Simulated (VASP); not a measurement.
# What a higher cutoff ENCUT (eV) costs: relaxation with set parts of the cell free

VASP 6.6.1. In each row only this setting changes. Both runs of a row used the same kind of processor and as many cores (4 or 8) on a shared host; rows can differ in both.

| Material | Functional | Atoms | Cutoff ENCUT (eV), loosest | Time (s) | Cutoff ENCUT (eV), tightest | Time (s) | Ratio |
|---|---|---|---|---|---|---|---|
| MoS₂ (sheet) | PBE | 3 | 250 | 32 | 450 | 34 | 1.1 |
| C (sheet) | PBE | 2 | 350 | 24 | 700 | 44 | 1.8 |
| BN (sheet) | PBE | 2 | 350 | 24 | 700 | 52 | 2.2 |
| P (sheet) | PBE | 4 | 250 | 45 | 450 | 62 | 1.4 |
| MgI₂ (sheet) | PBE | 3 | 200 | 46 | 350 | 96 | 2.1 |
| PtS₂ (sheet) | PBE | 3 | 250 | 42 | 450 | 100 | 2.4 |
| HfS₂ (sheet) | PBE | 3 | 250 | 65 | 450 | 127 | 2.0 |
| SnO₂ (sheet) | PBEsol | 3 | 350 | 112 | 700 | 165 | 1.5 |
| InSe (sheet) | PBE | 4 | 200 | 105 | 450 | 216 | 2.1 |

The tightest run takes 1.1 to 2.4 times as long as the loosest, 2.0 times in the median. These times include fixed costs, such as the start and steps that the setting doesn't touch.
